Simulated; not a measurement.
Write the native input for the program that does the following.

```yaml
Task: single point
Functional: PBE
Potentials_or_basis: built-in PAW
Cutoff: "420 eV (not typed: the program's choice for these potentials)"
k_mesh: 7 × 7 × 7
Occupations: fermi-dirac, width 0.05 eV
Spin: no spin polarisation
```

The system is CaTl.

```xyz
2
Lattice="3.8470 -0.0385 0.0000 -0.0385 3.8470 0.0000 0.0000 0.0000 3.8470" Properties=species:S:1:pos:R:3 pbc="T T T"
Tl    1.9043    1.9043    1.9235
Ca    0.0000    0.0000    0.0000
```

The cell isn't the ideal one: strained by -2 %.

One way to write it, as run:

input.yaml

```yaml
crystal:
  lattice:
    - [3.847, -0.03847, 0.0]
    - [-0.03847, 3.847, 0.0]
    - [0.0, 0.0, 3.847]
  atoms:
    - { symbol: Tl, position: [0.5, 0.5, 0.5] }
    - { symbol: Ca, position: [0.0, 0.0, 0.0] }
hamiltonian:
  xc: pbe
  pseudopotentials: { kind: paw }
kpoints:
  mp_grid: { grid: [7, 7, 7] }
scf:
  occupations: { method: fermi_dirac, width: 0.05 }
output:
  forces: true
  stress: true
  eigenvalues: true
  write_density: true
  write_potential: true
  elf: true
  volumetric_format: npy
```

Potentials or basis: built-in PAW.

Launch:

```bash
$ dft run input.yaml --threads 2 --pin off --max-ram 5632MiB --backend cpu --events-out ev --progress --plain --runs-dir out
```

It gave:

| Quantity | Value |
| --- | --- |
| Pressure | 1.2 GPa |
| Band gap on the k mesh | none (metal or under the smearing width) |

Wall time 2.8 s on 2 threads of Intel(R) Xeon(R) Processor @ 2.70GHz, with other jobs on the host, peak memory 0.38 GiB.
